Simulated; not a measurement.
A 2-atom cell of TlI started from a crystallographic database, relaxed with r2SCAN+rVV10: space group Pm-3m (No. 221), cubic; conventional cell a = 4.186 Å, 36.69 Å³ an atom. Tl has 8 I at 3.63 Å; I has 8 Tl at 3.63 Å. The primitive cell holds 2 atoms in 73.37 Å³. (Simulation; no magnetic order is allowed.)

Computed values: HSE06+SOC (4×4×4) gives a least gap of 1.26 eV and a least direct gap of 2.20 eV. r2SCAN's ε∞ is 6.46.

Problem. What is the density?

Solution. The cell holds 1 Tl, 1 I: M = 1×204.380 + 1×126.904 = 331.28 u in V = 73.37 Å³. ρ = 1.66054 × M/V = 1.66054 × 331.28/73.37 = 7.498 g/cm³, for the static r2SCAN+rVV10 lattice.

Problem. At what wavelength does absorption set in by HSE06+SOC, excitons left aside?

Solution. λ = 1239.84 eV nm/E: 984 nm for the least gap, where it needs phonons and is weak, and 564 nm for direct transitions. The direct edge lies in the visible range.

Problem. What refractive index and reflectivity at normal incidence follow, below the gap and above the phonons?

Solution. n = √6.46 = 2.542; R = ((n − 1)/(n + 1))² = (1.542/3.542)² = 18.9 % a face.

Only the levels marked +SOC include spin-orbit coupling.

The meshes of the hybrids are coarse, so their gaps aren't converged to the digits shown.

Time and hardware: 6 timed runs behind this (inputs of 2 atoms) took 1.4 s to 2.6 min of wall time each (median 8.6 s), on 2 threads (processor not recorded). Of these: r2SCAN+rVV10 relaxation, 15 s. Launch command: `dft run input.yaml --threads 2 --pin off --max-ram 2211MiB --backend cpu --events-out ev --progress --plain --runs-dir out`. The program was a development build.
